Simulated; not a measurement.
The geometry is COD entry 1531830, unchecked; take it as a test cell.

TiSb: DFT, PBE, all-electron LAPW, scalar-relativistic.

```yaml
crystal:
  lattice:
    - [4.1032991169, 0.0, 0.0]
    - [-2.0516495585, 3.5535612746, 0.0]
    - [0.0, 0.0, 6.2836]
  atoms:
    - { symbol: Ti, position: [0.0, 0.0, 0.0] }
    - { symbol: Ti, position: [0.0, 0.0, 0.5] }
    - { symbol: Sb, position: [0.3333333333, 0.6666666667, 0.25] }
    - { symbol: Sb, position: [0.6666666667, 0.3333333333, 0.75] }
kpoints:
  mp_grid: { grid: [12, 12, 7] }
  band_path:
    path:
      - [0.0, 0.0, 0.0]
      - [0.5, 0.0, 0.0]
      - [0.3333333333, 0.3333333333, 0.0]
      - [0.0, 0.0, 0.0]
      - [0.0, 0.0, 0.5]
      - [0.5, 0.0, 0.5]
      - [0.3333333333, 0.3333333333, 0.5]
      - [0.0, 0.0, 0.5]
      - [0.5, 0.0, 0.5]
    npoints: 8
scf:
  occupations: { method: fermi_dirac, width: 0.03 }
hamiltonian:
  xc: pbe
  pseudopotentials: { kind: all_electron, lapw: { basis_error: 0.001 } }
output:
  forces: true
  stress: true
  eigenvalues: true
  fatbands: true
  populations: true
  dos: { projected: true, de: 0.2, e_range: [-14, 8] }
```

Output:

```
Ti: projections on atomic orbitals take those of the free atom 1s2 2s2 2p6 3s2 3p6 3d2 4s2, of charge +0.00 (hamiltonian.pseudopotentials.projection_atoms)
Sb: projections on atomic orbitals take those of the free atom 1s2 2s2 2p6 3s2 3p6 3d10 4s2 4p6 4d10 5s2 5p3, of charge +0.00 (hamiltonian.pseudopotentials.projection_atoms)
LAPW: plane waves up to 7.785 Å⁻¹, error target 1.0e-3 eV per atom; small_component_spin mean_spin; Ti in spheres of 1.391 Å, 12 of its electrons in bands, Dirac shells []; Sb in spheres of 1.452 Å, 23 of its electrons in bands, Dirac shells []
Engine: dft
Pseudopotentials: kind: all_electron
Pseudopotential: Ti, LAPW, valence charge 12, Koelling and Harmon's equation, gaussian nucleus
Pseudopotential: Sb, LAPW, valence charge 23, Koelling and Harmon's equation, gaussian nucleus
Functional definition: PBE
  parameter kappa = 0.804
  parameter beta = 0.06672455060314922
  exchange = pbe_x(kappa = kappa, mu = beta*pi^2/3)
  correlation = pbe_c(beta = beta)
Crystal: 4 atoms, lattice volume = 91.623 Å³
Basis set: ecut = 230.91126371579378 eV, 735 PW (Γ), exchange–correlation at level 2
Bands: 42, of which v1, the nominal top of the filled ones, is band 35 counted from 1 (34 counted from 0)
Symmetry: 24 space group operations
Space group: P63/mmc (ITA 194), of the structure as read, at distance tolerance 4.5e-5 Å
k-points: 76 of 1008
Non-local potential: Ti, projectors of the file, none
Non-local potential: Sb, projectors of the file, none
Initial density: superposition of atomic densities (chi_scale 0.1, normalization cell, long waves kept (reshape's long-wave potential 0.00 eV rms))
Initial wavefunctions: plane waves of lowest kinetic energy (no species holds an atomic orbital)
Functional: x = pbe(κ = 0.804, μ = 0.2195149727645171), c = pbe(β = 0.06672455060314922)
iter 1 solved again at ethr=8.15e-4 eV; its pass at ethr=1.00e-1 eV (dr2=5.70e-1 eV) is discarded
SCF iter   1: F=—  HF=-399205.185909 eV  |F-HF|=—  |Δ(HF+E_count)|=         —  Δρ=2.14e-2  dr2=5.76e-1  ethr=8.15e-4  ⟨swp⟩=2.3  Hψ=20837  notcnv=0
preconditioner: auto → Kerker (q_TF=auto, 2.609 Å⁻¹)  [metal: Δε(μ)=0.020 eV  Ē_g=5.304 eV  σ=0.030 eV  W_gap=0.16  n_scr=22 (ndim 8)  ℏωp=16.5 eV  f_vac=0.000  D(μ)=3.05/eV (n_scr^D=22)]
SCF iter   2: F=—  HF=-399205.009755 eV  |F-HF|=—  |Δ(HF+E_count)|=   1.76e-1  Δρ=1.45e-2  dr2=3.93e-1  ethr=8.15e-4  ⟨swp⟩=2.9  Hψ=10099  notcnv=0
SCF iter   3: F=—  HF=-399204.955938 eV  |F-HF|=—  |Δ(HF+E_count)|=   5.38e-2  Δρ=1.10e-2  dr2=1.73e-1  ethr=5.61e-4  ⟨swp⟩=2.5  Hψ=10018  notcnv=0
SCF iter   4: F=—  HF=-399204.908506 eV  |F-HF|=—  |Δ(HF+E_count)|=   4.74e-2  Δρ=4.89e-3  dr2=4.53e-2  ethr=2.47e-4  ⟨swp⟩=2.0  Hψ=9956  notcnv=0
SCF iter   5: F=—  HF=-399204.900104 eV  |F-HF|=—  |Δ(HF+E_count)|=         —  Δρ=1.77e-3  dr2=5.82e-3  ethr=6.48e-5  ⟨swp⟩=2.0  Hψ=9755  notcnv=0
the basis was enlarged: its passes take 403.5 KiB over the memory plan, 1 of 1 planned eigensolver slots
SCF iter   6: F=—  HF=-399204.899157 eV  |F-HF|=—  |Δ(HF+E_count)|=   9.47e-4  Δρ=7.86e-4  dr2=7.32e-4  ethr=8.32e-6  ⟨swp⟩=2.0  Hψ=9478  notcnv=0
SCF iter   7: F=—  HF=-399204.899509 eV  |F-HF|=—  |Δ(HF+E_count)|=   3.53e-4  Δρ=2.35e-4  dr2=8.13e-5  ethr=1.05e-6  ⟨swp⟩=3.0  Hψ=9647  notcnv=0
iter 8 solved again at ethr=7.14e-9 eV; its pass at ethr=1.16e-7 eV (dr2=5.00e-6 eV) is discarded
SCF iter   8: F=—  HF=-399204.899553 eV  |F-HF|=—  |Δ(HF+E_count)|=   4.36e-5  Δρ=5.49e-5  dr2=4.99e-6  ethr=7.14e-9  ⟨swp⟩=2.0  Hψ=16542  notcnv=0
SCF iter   9: F=—  HF=-399204.899552 eV  |F-HF|=—  |Δ(HF+E_count)|=   7.56e-7  Δρ=1.98e-5  dr2=5.24e-7  ethr=7.13e-9  ⟨swp⟩=2.9  Hψ=9641  notcnv=0
SCF iter  10: F=-399204.899552 eV  HF=-399204.899552 eV  |F-HF|=3.34e-8  |Δ(HF+E_count)|=   4.32e-8  Δρ=5.83e-6  dr2=4.73e-8  ethr=7.48e-10  ⟨swp⟩=2.3  Hψ=9509  notcnv=0
SCF 1 converged in 10 iterations: F = -399204.899552 eV  dr2 = 4.73e-8
NSCF: frozen V_eff on 65 k-points
SCF converged after 10 iterations
Free energy (F): -399204.899552 eV
Harris-Foulkes:  -399204.899552 eV  (|F-HF|=3.34e-8)
Internal energy: -399204.887969 eV  (E = F + TS)
E sigma→0 (E₀):  -399204.893761 eV
Entropy (-TS):   -0.011583 eV (-2.896 meV/atom)
Fermi energy:    13.660336 eV
--- Per-component energies (eV) ---
  E_band       = -2060.090234
  E_kinetic    = 418653.875738
  E_xc         = -11584.943785
  E_electrostatic = -806273.819922  (all electrons and nuclei)
  E_smearing   = -0.011583  (= −TS)
  E_closure    = 0.000000  (closes the sum)
  E_atoms      = -399181.371063  (free atoms, spherical and without spin; not in F)
  Σ components = -399204.899552   (vs F -399204.899552, Δ=0.00e0)
  Basis errors (estimates in eV, not in F): energy 2.9e-4 per atom: plane waves 2.5e-4 (1.4e-4 summed), levels above the bands 4.2e-39, relativity 1.2e-8, radial functions 4.1e-5, core shells 7.8e-8; eigenvalues (radial functions only) 1.5e-6; not estimated: angular momenta, meshes, grids; target (lapw.basis_error) 1.0e-3; muffin-tin radii Ti 1.391 Å, Sb 1.452 Å
--- Forces (eV/Å), atoms counted from 1 ---
  atom   1  Ti    -0.00000000     0.00000000     0.00000000
  atom   2  Ti    -0.00000000     0.00000000    -0.00000000
  atom   3  Sb    -0.00000000    -0.00000000     0.00000000
  atom   4  Sb    -0.00000000     0.00000000     0.00000000
  max |Σ_I F_I| component: 3.47e-18 eV/Å
--- Stress (GPa, compression-positive) ---
       -2.502439      -0.000000       0.000000
       -0.000000      -2.502439       0.000000
        0.000000       0.000000      -2.890045
  P = ⅓ Tr σ = -2.6316 GPa (-26.316 kbar)
--- Band table (eV; the first three rows and the last of 76) ---
  k-point 0: bands = ["-130.1911", "-130.1911", "-83.1747", "-83.1746", "-83.1549", "-83.1549", "-83.1549", "-83.1549", "-43.7984", "-43.7825", "-20.1453", "-20.1453", "-20.1266", "-20.1266", "-19.9927", "-19.8162", "-15.0119", "-15.0119", "-14.9910", "-14.9910", "-14.9848", "-14.9805", "-14.9778", "-14.9778", "-14.9692", "-14.9692", "2.5069", "4.7465", "8.4304", "11.1498", "11.1498", "12.5923", "13.3917", "13.3917", "13.6247", "13.6247", "14.5523", "14.5523", "14.8707", "14.8707", "15.2882", "16.3325"]
  k-point 1: bands = ["-130.1911", "-130.1911", "-83.1747", "-83.1746", "-83.1549", "-83.1549", "-83.1549", "-83.1549", "-43.7976", "-43.7833", "-20.1443", "-20.1443", "-20.1276", "-20.1276", "-19.9841", "-19.8251", "-15.0109", "-15.0109", "-14.9920", "-14.9920", "-14.9846", "-14.9808", "-14.9774", "-14.9774", "-14.9696", "-14.9696", "2.5781", "4.5415", "8.7455", "11.2169", "11.2169", "12.5687", "13.2843", "13.2843", "13.4385", "13.4385", "14.4833", "14.4833", "14.9422", "15.2546", "15.2546", "15.9952"]
  k-point 2: bands = ["-130.1911", "-130.1911", "-83.1746", "-83.1746", "-83.1549", "-83.1549", "-83.1549", "-83.1549", "-43.7954", "-43.7855", "-20.1418", "-20.1418", "-20.1301", "-20.1301", "-19.9599", "-19.8498", "-15.0080", "-15.0080", "-14.9950", "-14.9950", "-14.9840", "-14.9813", "-14.9762", "-14.9762", "-14.9708", "-14.9708", "2.7886", "4.0808", "9.5274", "11.4165", "11.4165", "12.3193", "12.7157", "12.7157", "13.5741", "13.5741", "14.2903", "14.2903", "14.4331", "15.4053", "15.9569", "15.9569"]
  k-point 75: bands = ["-130.1911", "-130.1911", "-83.1746", "-83.1746", "-83.1549", "-83.1549", "-83.1549", "-83.1549", "-43.7913", "-43.7879", "-20.1481", "-20.1481", "-20.1422", "-20.1422", "-19.9242", "-19.8859", "-15.0056", "-15.0017", "-15.0017", "-15.0004", "-14.9769", "-14.9769", "-14.9708", "-14.9708", "-14.9690", "-14.9669", "4.6240", "4.6240", "9.5240", "9.5240", "9.8267", "10.3722", "11.7492", "11.7492", "13.9214", "13.9214", "14.0487", "14.3193", "14.8838", "14.8838", "15.0301", "15.0301"]
--- Löwdin populations: 4 sites ---
  site symbol       q [e]
     0     Ti     21.4597
     1     Ti     21.4597
     2     Sb     51.4270
     3     Sb     51.4270
  spilling = 0.001552 (of n_electrons = 146.000000)
```

populations.tsv:

```
# site	symbol	l	j	q
# orbitals = lowdin
# n_electrons = 146.000000
# spilling = 0.001552
# projection_atom_Ti: 1s2 2s2 2p6 3s2 3p6 3d2 4s2
# projection_atom_Sb: 1s2 2s2 2p6 3s2 3p6 3d10 4s2 4p6 4d10 5s2 5p3
0	Ti	0_1S	-	1.999983
0	Ti	0_2S	-	1.999040
0	Ti	0_3S	-	1.973222
0	Ti	0_4S	-	0.542370
0	Ti	1_2P	-	5.999988
0	Ti	1_3P	-	5.994187
0	Ti	2_3D	-	2.950866
1	Ti	0_1S	-	1.999983
1	Ti	0_2S	-	1.999040
1	Ti	0_3S	-	1.973222
1	Ti	0_4S	-	0.542370
1	Ti	1_2P	-	5.999988
1	Ti	1_3P	-	5.994187
1	Ti	2_3D	-	2.950866
2	Sb	0_1S	-	1.999999
2	Sb	0_2S	-	1.999950
2	Sb	0_3S	-	1.999251
2	Sb	0_4S	-	1.990153
2	Sb	0_5S	-	1.641626
2	Sb	1_2P	-	6.000000
2	Sb	1_3P	-	5.999961
2	Sb	1_4P	-	5.996020
2	Sb	1_5P	-	3.805031
2	Sb	2_3D	-	9.999999
2	Sb	2_4D	-	9.995048
3	Sb	0_1S	-	1.999999
3	Sb	0_2S	-	1.999950
3	Sb	0_3S	-	1.999251
3	Sb	0_4S	-	1.990153
3	Sb	0_5S	-	1.641626
3	Sb	1_2P	-	6.000000
3	Sb	1_3P	-	5.999961
3	Sb	1_4P	-	5.996020
3	Sb	1_5P	-	3.805031
3	Sb	2_3D	-	9.999999
3	Sb	2_4D	-	9.995048
```

Run time: the run behind this (4 atoms in its input) took 1.8 min on one thread (processor not recorded). The program was a development build.
